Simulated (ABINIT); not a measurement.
WC:

```xyz
2
Lattice="0.0000 2.1927 2.1927 2.1927 0.0000 2.1927 2.1927 2.1927 0.0000" Properties=species:S:1:pos:R:3 pbc="T T T"
W     0.0000    0.0000    0.0000
C     2.1927    2.1927    2.1927
```

Measurements of this composition are mostly on another form, of space group No. 187.

Base run:

- Program: ABINIT 10.8.3 (patched build)
- Functional: PBE
- Potentials or basis: JTH PAW PBE v2.0
- Cutoff: 517 eV
- k mesh: 10 × 10 × 10
- Occupations: fermi-dirac, width 0.05 eV
- Spin: no spin polarisation

Its results: band gap on the k mesh none (metal or under the smearing width); pressure -0.9 GPa.

Question: The run is repeated on the same cell with these changes: functional from PBE to PBEsol; potentials or basis from JTH PAW PBE v2.0 to PseudoDojo NC SR PBEsol v0.4.1 standard; cutoff from 517 eV to 1116 eV. What comes out?

Answer: Band gap on the k mesh none (metal or under the smearing width); pressure -9.9 GPa.

Caveats: spin-orbit coupling is left out, which moves the levels of the heavy elements (some runs).

Wall times with 2 atoms in the input: PBE single point, 18 s; PBEsol band structure, 77 s. They ran on one thread of Arm Neoverse V2. Launch command: `abinit run.abi > log 2>&1`. The times give a sense of scale, and aren't a controlled comparison. The hosts were shared with other jobs, which can slow a run.
